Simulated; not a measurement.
**InBi: what symmetry allows forces and stress to be**

```
CELL_PARAMETERS angstrom
4.83776 0.00000 0.00000
0.00000 4.83776 0.00000
0.00000 0.00000 4.84449
ATOMIC_POSITIONS crystal
In 0.00000 0.00000 0.00000
In 0.50000 0.50000 0.00000
Bi 0.00000 0.50000 0.37672
Bi 0.50000 0.00000 0.62328
```

The calculation used DFT PBE, scalar-relativistic, plane waves, PAW.

Settings: cutoff 420 eV, Γ-centred mesh 8×8×10 on the computed 4-atom cell, Gaussian smearing of 0.10 eV; no spin polarisation.

This distorted cell has space group P4/nmm, with 16 operations.

Question: Without a calculation: in which directions can each atom feel a force?

Answer: A force must be left unchanged by every operation that keeps its atom in place, so it lies in the space that those operations leave fixed. Atoms that the group maps onto each other feel forces of one size.
```tsv
atom	site symmetry	operations at the site	equivalent to atom	allowed force (Cartesian)
In1	-4m2	8	1	none
In2	-4m2	8	1	none
Bi3	4mm	8	3	along (0.00, 0.00, 1.00)
Bi4	4mm	8	3	along (0.00, 0.00, 1.00)
```

That leaves 1 independent force component of 12. A relaxation in this cell that keeps the symmetry moves the atoms in these directions alone.

Question: And the stress tensor?

Answer: It must be invariant under the point group, which leaves 2 independent components: yz, xz, xy vanish; xx = yy.

Question: Do the computed values obey this?

Answer: Yes. Forces (eV/Å):
```
In1  0.000  0.000  0.000
In2  0.000  0.000  0.000
Bi3  0.000  0.000  0.601
Bi4  0.000  0.000 -0.601
```

Stress (GPa, compression positive, xx yy zz yz xz xy): 5.49 5.49 6.18 0.00 0.00 0.00. The program imposes the same operations on density, forces and stress, so this confirms the analysis and is no independent test of the calculation.

Spin–orbit coupling is left out, which can shift energies with elements as heavy as these.

Timing: the PBE single point behind this (4 atoms in its input) needed 36 s of wall time on one thread (processor not recorded). Command: `dft run input.yaml --threads 1 --pin off --max-ram 1331MiB --backend cpu --events-out ev --progress --plain --runs-dir out`. The program was a development build.
